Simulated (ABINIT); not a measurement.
A calculation with ABINIT 10.8.3 (patched build) of ScS (native input, structure typed inline):

Contents of run.abi:

```
# Pseudopotentials
pp_dirpath "./"
pseudos "Sc.GGA_PBE-JTH.xml, S.GGA_PBE-JTH.xml"

# Structure
acell 6.9030063207 6.9030063207 6.9030063207
rprim
     0.0000000000     0.7071067812     0.7071067812
     0.7071067812     0.0000000000     0.7071067812
     0.7071067812     0.7071067812     0.0000000000
ntypat 2
znucl 21 16
natom 2
typat 1 2
xred
     0.5000000000     0.5000000000     0.5000000000
     0.0000000000     0.0000000000     0.0000000000

# Plane-wave basis
ecut 544.227725 eV
pawecutdg 40.0

# k points
kptopt 1
ngkpt 9 9 9
nshiftk 1
shiftk 0.0 0.0 0.0

# Exchange and correlation
ixc 11

# Bands and occupations
nband 13
occopt 3
tsmear 0.00183747

# SCF cycle
nstep 100
tolvrs 1.0e-9

# Output
iomode 3
prtwf 0
prtden 0
prteig 0
prtebands 0
enunit 2
```

Potentials or basis: JTH PAW PBE v2.0.

Command:

```console
$ abinit run.abi > log 2>&1
```

Q: Write the same calculation in another form: ASE script, structure typed inline.

A: As run:

run.py

```python
import json, os
import numpy as np
from ase.units import GPa
from ase.calculators.abinit import Abinit, AbinitProfile
from ase import Atoms

atoms = Atoms(['Sc', 'S'],
              cell=[[0.0, 2.583, 2.583], [2.583, 0.0, 2.583], [2.583, 2.583, 0.0]],
              scaled_positions=[[0.5, 0.5, 0.5], [0.0, 0.0, 0.0]],
              pbc=True)

profile = AbinitProfile(command='abinit', pp_paths=[os.path.abspath('pseudos')])
params = dict(
    pps='pawxml', xc='PBE',
    ecut=544.2277,
    pawecutdg=1088.4554,
    kptopt=1,
    ngkpt=[9, 9, 9],
    nshiftk=1,
    shiftk=[0.0, 0.0, 0.0],
    ixc=11,
    nband=13,
    occopt=3,
    tsmear=0.05,
    nstep=100,
    tolvrs=1e-09,
    prtwf=0,
    prtden=0,
)

atoms.calc = Abinit(profile=profile, directory='run', **params)
energy = atoms.get_potential_energy()
forces = atoms.get_forces()
stress = atoms.get_stress()
print(f'energy {energy:.6f} eV')
print('forces (eV/A)')
print(np.round(forces, 5))
print('stress (GPa, Voigt, tension positive)', np.round(stress / GPa, 4))
json.dump(dict(energy=energy, forces=forces.tolist(), stress=stress.tolist(), cell=atoms.cell.tolist(), frac=atoms.get_scaled_positions(wrap=False).tolist()), open('results.json', 'w'))
```

Potentials or basis: JTH PAW PBE v2.0.

The run is started by

```sh
$ python run.py
```

Both were run:

|  | native input, structure typed inline | ASE script, structure typed inline |
| --- | --- | --- |
| Pressure | 3.0 GPa | 3.0 GPa |
| Band gap on the k mesh | none (metal or under the smearing width) | none (metal or under the smearing width) |
| Valence electrons inside the program's atomic spheres | Sc 9.26; S 3.66 | Sc 9.26; S 3.66 |

Keys that steer only the numerical path or the files written may differ.

Two timed runs behind this (PBE single point; inputs of 2 atoms) took 17 s of wall time each, on one thread of Arm Neoverse V2. The hosts were shared with other jobs, which can slow a run.
